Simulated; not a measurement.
# TiNb (Cmmm): notebook

One crystal, TiNb, is run at these levels: LDA; tasks: single point, equation of state.

All numbers are computed with an electronic-structure code; they aren't measurements. Logs are shortened: lines on timing, memory, paths and dates and some standing lists are left out, and cuts for length are marked.

## (1) The crystal as given

Symmetry: Cmmm, No. 65, orthorhombic system. The conventional cell has a = 3.282 Å, b = 4.636 Å, c = 4.646 Å, α = 90.00°, β = 90.00°, γ = 90.00°. Around Nb (site symmetry mmm) lie 4 Nb at 2.84 Å and 4 Ti at 2.84 Å. Ti (site symmetry mmm) has 4 Ti at 2.84 Å and 4 Nb at 2.84 Å as nearest neighbours.

The cell comes from a database or a generator and needn't be the stable form of this composition.

## (2) Single point, LDA, 16.61 Å³/atom (volume scaled by 0.94)

Input file input.yaml:

```yaml
crystal:
  lattice:
    - [1.607505144, -2.2707251222, 0.0]
    - [1.607505144, 2.2707251222, 0.0]
    - [0.0, 0.0, 4.5511041341]
  atoms:
    - { symbol: Nb, position: [0.0, 0.0, 0.0] }
    - { symbol: Ti, position: [0.5, 0.5, 0.5] }
kpoints:
  mp_grid: { grid: [10, 10, 6] }
scf:
  occupations: { method: fermi_dirac, width: 0.05 }
hamiltonian:
  xc: lda
  pseudopotentials: { kind: all_electron, lapw: { basis_error: 0.001 } }
output:
  forces: true
  stress: true
  eigenvalues: true
```

Potentials or basis: all-electron LAPW, scalar-relativistic.

Command:

```sh
dft run input.yaml --threads 1 --pin off --max-ram 3072MiB --backend cpu --events-out ev --progress --plain --runs-dir out
```

The log of the run:

```text
Warning: RAYON_NUM_THREADS=1 ignored (pool sized by the plan → 1); use --threads N
LAPW: plane waves up to 7.892 Å⁻¹, error target 1.0e-3 eV per atom; small_component_spin mean_spin; Ti in spheres of 1.391 Å, 12 of its electrons in bands, Dirac shells []; Nb in spheres of 1.391 Å, 29 of its electrons in bands, Dirac shells [] (how accurate: hamiltonian.pseudopotentials.lapw.basis_error, Limitations)
Engine: dft, x86_64-unknown-linux-gnu
Pseudopotentials: kind: all_electron
Pseudopotential: Nb, LAPW, valence charge 29, lapw/all_electron/scalar/gaussian/Nb, Koelling and Harmon's equation, gaussian nucleus
Pseudopotential: Ti, LAPW, valence charge 12, lapw/all_electron/scalar/gaussian/Ti, Koelling and Harmon's equation, gaussian nucleus
Functional definition: SPW92
  exchange = slater_x
  correlation = pw_c
Crystal: 2 atoms, lattice volume = 33.225 Å³
Basis set: ecut = 237.32424392519857 eV, 275 PW (Γ), exchange–correlation at level 2
Bands: 25, of which v1, the nominal top of the filled ones, is band 21 counted from 1 (20 counted from 0)
Symmetry: 8 space group operations
Space group: Cmmm (ITA 65), of the structure as read, at distance tolerance 3.2e-5 Å
k-points: 124 of 600
Non-local potential: Nb, projectors of the file, none
Non-local potential: Ti, projectors of the file, none
Initial density: superposition of atomic densities (chi_scale 0.1, normalization cell, long waves kept (reshape's long-wave potential 0.00 eV rms))
Initial wavefunctions: plane waves of lowest kinetic energy (no species holds an atomic orbital)
Functional: x = slater, c = lda
iter 1 solved again at ethr=1.23e-2 eV; its pass at ethr=1.00e-1 eV (dr2=5.05e0 eV) is discarded
SCF iter   1: F=—  HF=-127021.293844 eV  |F-HF|=—  |Δ(HF+E_count)|=         —  Δρ=6.78e-2  dr2=5.05e0  ethr=1.23e-2  ⟨swp⟩=2.0  Hψ=19137  notcnv=0
preconditioner: auto → Kerker (q_TF=auto, 2.826 Å⁻¹)  [metal: Δε(μ)=0.003 eV  Ē_g=3.961 eV  σ=0.050 eV  W_gap=0.02  n_scr=18 (ndim 8)  ℏωp=19.3 eV  f_vac=0.000  D(μ)=3.58/eV (n_scr^D=42)]
SCF iter   2: F=—  HF=-127021.069107 eV  |F-HF|=—  |Δ(HF+E_count)|=   2.25e-1  Δρ=5.77e-2  dr2=4.03e0  ethr=1.23e-2  ⟨swp⟩=2.5  Hψ=9136  notcnv=0
iter 3 solved again at ethr=3.24e-4 eV; its pass at ethr=9.82e-3 eV (dr2=1.33e-1 eV) is discarded
SCF iter   3: F=—  HF=-127020.239257 eV  |F-HF|=—  |Δ(HF+E_count)|=   8.30e-1  Δρ=1.64e-2  dr2=1.33e-1  ethr=3.24e-4  ⟨swp⟩=2.0  Hψ=15634  notcnv=0
SCF iter   4: F=—  HF=-127020.194810 eV  |F-HF|=—  |Δ(HF+E_count)|=   4.44e-2  Δρ=7.02e-3  dr2=1.89e-2  ethr=3.24e-4  ⟨swp⟩=2.0  Hψ=9968  notcnv=0
SCF iter   5: F=—  HF=-127020.195074 eV  |F-HF|=—  |Δ(HF+E_count)|=   2.64e-4  Δρ=3.12e-3  dr2=4.38e-3  ethr=4.62e-5  ⟨swp⟩=2.0  Hψ=9575  notcnv=0
SCF iter   6: F=—  HF=-127020.194237 eV  |F-HF|=—  |Δ(HF+E_count)|=   8.37e-4  Δρ=8.12e-4  dr2=2.14e-4  ethr=1.07e-5  ⟨swp⟩=2.0  Hψ=9575  notcnv=0
SCF iter   7: F=—  HF=-127020.194293 eV  |F-HF|=—  |Δ(HF+E_count)|=   5.64e-5  Δρ=6.17e-4  dr2=4.46e-4  ethr=5.23e-7  ⟨swp⟩=2.0  Hψ=9575  notcnv=0
SCF iter   8: F=—  HF=-127020.194233 eV  |F-HF|=—  |Δ(HF+E_count)|=   5.95e-5  Δρ=7.11e-5  dr2=1.08e-6  ethr=5.23e-7  ⟨swp⟩=2.0  Hψ=9575  notcnv=0
SCF iter   9: F=—  HF=-127020.194233 eV  |F-HF|=—  |Δ(HF+E_count)|=   2.85e-8  Δρ=4.66e-5  dr2=2.67e-6  ethr=2.64e-9  ⟨swp⟩=2.6  Hψ=9680  notcnv=0
SCF iter  10: F=-127020.194233 eV  HF=-127020.194233 eV  |F-HF|=8.82e-9  |Δ(HF+E_count)|=   3.57e-7  Δρ=5.22e-6  dr2=6.49e-9  ethr=2.64e-9  ⟨swp⟩=2.0  Hψ=9575  notcnv=0
SCF 1 converged in 10 iterations: F = -127020.194233 eV  dr2 = 6.49e-9
SCF converged after 10 iterations
Free energy (F): -127020.194233 eV
Harris-Foulkes:  -127020.194233 eV  (|F-HF|=8.82e-9)
Internal energy: -127020.167707 eV  (E = F + TS)
E sigma→0 (E₀):  -127020.180970 eV
Entropy (-TS):   -0.026526 eV (-13.263 meV/atom)
Fermi energy:    17.771725 eV
--- Per-component energies (eV) ---
  E_band       = -3849.317260
  E_kinetic    = 130789.260693
  E_xc         = -4228.149521
  E_electrostatic = -253581.278878  (all electrons and nuclei)
  E_smearing   = -0.026526  (= −TS)
  E_closure    = 0.000000  (closes the sum)
  E_atoms      = -127001.466746  (free atoms, spherical and without spin; not in F)
  Σ components = -127020.194233   (vs F -127020.194233, Δ=0.00e0)
  Basis errors (estimates in eV, not in F): energy 1.9e-4 per atom: plane waves 1.4e-4 (7.3e-5 summed), levels above the bands 3.6e-25, relativity 4.6e-9, radial functions 4.7e-5, core shells 2.8e-7; eigenvalues (radial functions only) 1.5e-6; not estimated: angular momenta, meshes, grids; target (lapw.basis_error) 1.0e-3; muffin-tin radii Ti 1.391 Å, Nb 1.391 Å
--- Forces (eV/Å), atoms counted from 1 ---
  atom   1  Nb     0.00000000     0.00000000     0.00000000
  atom   2  Ti    -0.00000000     0.00000000     0.00000000
  max |Σ_I F_I| component: 3.88e-31 eV/Å
--- Stress (GPa, compression-positive) ---
       -2.581344       0.000000      -0.000000
        0.000000      -1.463507      -0.000000
       -0.000000      -0.000000      -1.475361
  P = ⅓ Tr σ = -1.8401 GPa (-18.401 kbar)
--- Band table (eV; the first three rows and the last of 124) ---
  k-point 0: bands = ["-323.9195", "-323.9118", "-323.9113", "-174.1729", "-174.1693", "-174.1581", "-174.1570", "-174.1502", "-37.9795", "-36.2211", "-14.6964", "-14.3091", "-14.1884", "-12.2581", "-11.7956", "-11.5560", "11.7500", "14.3732", "16.4139", "18.4800", "18.4920", "18.5022", "19.7804", "20.6319", "20.6993"]
  k-point 1: bands = ["-323.9195", "-323.9118", "-323.9113", "-174.1729", "-174.1693", "-174.1581", "-174.1570", "-174.1502", "-37.9778", "-36.2235", "-14.6637", "-14.3065", "-14.1883", "-12.3008", "-11.7998", "-11.5560", "12.0257", "14.4160", "16.4975", "18.3713", "18.4237", "18.7273", "19.1583", "20.5437", "20.6898"]
  k-point 2: bands = ["-323.9195", "-323.9118", "-323.9113", "-174.1729", "-174.1693", "-174.1581", "-174.1570", "-174.1502", "-37.9744", "-36.2282", "-14.5948", "-14.3011", "-14.1883", "-12.3897", "-11.8082", "-11.5559", "12.7699", "14.3682", "16.7072", "17.9304", "18.0694", "18.4319", "19.4016", "20.3272", "20.6725"]
  k-point 123: bands = ["-323.9195", "-323.9118", "-323.9113", "-174.1729", "-174.1693", "-174.1581", "-174.1570", "-174.1502", "-37.8292", "-35.9386", "-14.8695", "-14.5769", "-14.4284", "-13.0223", "-12.4105", "-12.1424", "14.6041", "15.5601", "16.1464", "16.9137", "18.6230", "18.9925", "19.5553", "19.8504", "22.0746"]
```

It took 22 s on 1 thread of Intel Xeon Platinum 8375C at 2.90GHz (Ice Lake), shared host; peak memory 0.53 GiB.

What came out:

```yaml
Free_energy: -127020.1942 eV
Pressure: -1.8 GPa
Band_gap_on_the_k_mesh: none (metal or under the smearing width)
```

## (3) Single point, LDA, 16.97 Å³/atom (volume scaled by 0.96)

Edit input.yaml of step 2 so:

```diff
@@ -2,5 +2,5 @@
   lattice:
-    - [1.607505144, -2.2707251222, 0.0]
-    - [1.607505144, 2.2707251222, 0.0]
-    - [0.0, 0.0, 4.5511041341]
+    - [1.6188259757, -2.2867166711, 0.0]
+    - [1.6188259757, 2.2867166711, 0.0]
+    - [0.0, 0.0, 4.5831552192]
   atoms:
```

Potentials or basis: all-electron LAPW, scalar-relativistic.

Command:

```sh
dft run input.yaml --threads 1 --pin off --max-ram 3072MiB --backend cpu --events-out ev --progress --plain --runs-dir out
```

It took 22 s on 1 thread of Intel Xeon Platinum 8375C at 2.90GHz (Ice Lake), shared host; peak memory 0.53 GiB.

It converged, with:

```
Free energy            : -127020.1794 eV
Pressure               : -4.8 GPa
Band gap on the k mesh : none (metal or under the smearing width)
```

## (4) Single point, LDA, 17.32 Å³/atom (volume scaled by 0.98)

Edit input.yaml of step 3 so:

```diff
@@ -2,5 +2,5 @@
   lattice:
-    - [1.6188259757, -2.2867166711, 0.0]
-    - [1.6188259757, 2.2867166711, 0.0]
-    - [0.0, 0.0, 4.5831552192]
+    - [1.6299906456, -2.3024876292, 0.0]
+    - [1.6299906456, 2.3024876292, 0.0]
+    - [0.0, 0.0, 4.614764185]
   atoms:
```

Command:

```sh
dft run input.yaml --threads 1 --pin off --max-ram 3072MiB --backend cpu --events-out ev --progress --plain --runs-dir out
```

Wall time 23 s (1 thread of Intel Xeon Platinum 8375C at 2.90GHz (Ice Lake), shared host); peak memory 0.53 GiB.

The run converged. Its results:

| Quantity | Value |
| --- | --- |
| Free energy | -127020.1521 eV |
| Pressure | -7.5 GPa |
| Band gap on the k mesh | none (metal or under the smearing width) |

## (5) Single point, LDA, 17.67 Å³/atom

Edit input.yaml of step 4 so:

```diff
@@ -2,5 +2,5 @@
   lattice:
-    - [1.6299906456, -2.3024876292, 0.0]
-    - [1.6299906456, 2.3024876292, 0.0]
-    - [0.0, 0.0, 4.614764185]
+    - [1.64100443, -2.31804545, 0.0]
+    - [1.64100443, 2.31804545, 0.0]
+    - [0.0, 0.0, 4.64594597]
   atoms:
```

Command:

```sh
dft run input.yaml --threads 1 --pin off --max-ram 3072MiB --backend cpu --events-out ev --progress --plain --runs-dir out
```

Wall time 23 s (1 thread of Intel Xeon Platinum 8375C at 2.90GHz (Ice Lake), shared host); peak memory 0.53 GiB.

It converged, with:

```yaml
Free_energy: -127020.1134 eV
Pressure: -10.0 GPa
Band_gap_on_the_k_mesh: none (metal or under the smearing width)
```

## (6) Single point, LDA, 18.03 Å³/atom (volume scaled by 1.02)

Edit input.yaml of step 5 so:

```diff
@@ -2,5 +2,5 @@
   lattice:
-    - [1.64100443, -2.31804545, 0.0]
-    - [1.64100443, 2.31804545, 0.0]
-    - [0.0, 0.0, 4.64594597]
+    - [1.6518723257, -2.3333971918, 0.0]
+    - [1.6518723257, 2.3333971918, 0.0]
+    - [0.0, 0.0, 4.6767147208]
   atoms:
```

Potentials or basis: all-electron LAPW, scalar-relativistic.

Command:

```sh
dft run input.yaml --threads 1 --pin off --max-ram 3072MiB --backend cpu --events-out ev --progress --plain --runs-dir out
```

Wall time 24 s (1 thread of Intel Xeon Platinum 8375C at 2.90GHz (Ice Lake), shared host); peak memory 0.53 GiB.

Results (log left out):

| Property | Result |
| --- | --- |
| Free energy | -127020.0643 eV |
| Pressure | -12.2 GPa |
| Band gap on the k mesh | none (metal or under the smearing width) |

## (7) Single point, LDA, 18.38 Å³/atom (volume scaled by 1.04)

Edit input.yaml of step 6 so:

```diff
@@ -2,5 +2,5 @@
   lattice:
-    - [1.6518723257, -2.3333971918, 0.0]
-    - [1.6518723257, 2.3333971918, 0.0]
-    - [0.0, 0.0, 4.6767147208]
+    - [1.66259907, -2.3485495462, 0.0]
+    - [1.66259907, 2.3485495462, 0.0]
+    - [0.0, 0.0, 4.7070838491]
   atoms:
```

Command:

```sh
dft run input.yaml --threads 1 --pin off --max-ram 3072MiB --backend cpu --events-out ev --progress --plain --runs-dir out
```

It took 24 s on 1 thread of Intel Xeon Platinum 8375C at 2.90GHz (Ice Lake), shared host; peak memory 0.53 GiB.

It converged, with:

```yaml
Free_energy: -127020.0059 eV
Pressure: -14.2 GPa
Band_gap_on_the_k_mesh: none (metal or under the smearing width)
```

## (8) Single point, LDA, 18.73 Å³/atom (volume scaled by 1.06)

Edit input.yaml of step 7 so:

```diff
@@ -2,5 +2,5 @@
   lattice:
-    - [1.66259907, -2.3485495462, 0.0]
-    - [1.66259907, 2.3485495462, 0.0]
-    - [0.0, 0.0, 4.7070838491]
+    - [1.6731891585, -2.3635088638, 0.0]
+    - [1.6731891585, 2.3635088638, 0.0]
+    - [0.0, 0.0, 4.7370660833]
   atoms:
```

Command:

```sh
dft run input.yaml --threads 1 --pin off --max-ram 3072MiB --backend cpu --events-out ev --progress --plain --runs-dir out
```

It took 24 s on 1 thread of Intel Xeon Platinum 8375C at 2.90GHz (Ice Lake), shared host; peak memory 0.53 GiB.

It converged, with:

```
Free energy            : -127019.9389 eV
Pressure               : -16.1 GPa
Band gap on the k mesh : none (metal or under the smearing width)
```

## (9) Equation of state, LDA

Potentials or basis: all-electron LAPW, scalar-relativistic.

This step only gathers the single runs of the series.

What came out:

| Item | Value |
| --- | --- |
| Equilibrium volume | 16.41 Å³/atom (rough: see the caveat) |
| Bulk modulus at fixed shape and positions | 153 GPa (rough) |

Energy against volume, from the lowest point:
| volume (Å³/atom) | energy (meV/atom) |
| --- | --- |
| 16.612 | 0.00 |
| 16.966 | 7.40 |
| 17.319 | 21.06 |
| 17.673 | 40.42 |
| 18.026 | 64.95 |
| 18.380 | 94.17 |
| 18.733 | 127.66 |

Caveat: the minimum lies near or beyond the end of the volumes run; the cell was scaled at fixed shape and fractional positions, which overstates the stiffness of a crystal with free parameters, most of all of layers and chains.
